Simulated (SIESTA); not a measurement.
BaBrF in SIESTA: the effect of functional

Crystal: BaBrF.

```xyz
6
Lattice="4.5080 0.0000 0.0000 0.0000 4.5080 0.0000 0.0000 0.0000 7.4410" Properties=species:S:1:pos:R:3 pbc="T T T"
Ba    0.0000    2.2540    6.0190
Ba    2.2540    0.0000    1.4220
Br    0.0000    2.2540    2.6066
Br    2.2540    0.0000    4.8344
F     2.2540    2.2540    0.0000
F     0.0000    0.0000    0.0000
```

Alike in all runs:

- Program: SIESTA 5.4.2
- Task: band structure
- Basis: DZP (energy shift 0.003 Ry; two zetas on semicore shells; d shell added on Ba)
- Grid cutoff: 800 Ry
- Energy shift: 0.003 Ry
- k mesh: 6 × 6 × 4
- Occupations: fermi-dirac, width 0.05 eV
- Spin: no spin polarisation

Question: One run gave: gap on the mesh 5.20 eV; pressure 4.5 GPa; largest force 0.20 eV/Å. Which functional did it use?
A. PBEsol
B. LDA
C. BLYP

Answer: C.

```tsv
functional	potentials or basis	gap on the mesh (eV)	pressure (GPa)	largest force (eV/Å)
PBEsol	PseudoDojo 0.4 standard (PBEsol files)	5.08	-0.8	0.03
BLYP	PseudoDojo 0.4 standard (PBE files)	5.20	4.5	0.20
LDA	PseudoDojo 0.4 standard (LDA files)	4.99	-3.0	0.15
```

Caveats: this set's barium file shifts pressures by up to 1 GPa against other sets; spin-orbit coupling is left out, which moves the levels of the heavy elements; the basis of atomic orbitals isn't converged, which shifts pressures, moduli and gaps; the potentials were made for another functional, which shifts forces and pressure (some runs).

A k mesh can miss the band edges.

Not every run made on this cell is shown here.

Wall-clock times with 6 atoms in the input: LDA band structure, 1.7 min on one thread of Intel Xeon Platinum 8488C (Sapphire Rapids); PBEsol band structure, 1.8 min on one thread of Intel Xeon Platinum 8488C (Sapphire Rapids); BLYP band structure, 2 min on one thread of AMD EPYC 7R43 (Zen 3). Launch command of the longest: `siesta BaBrF.fdf > BaBrF.out 2>&1`. Each time covers all that its run computed. The hosts were shared with other jobs.
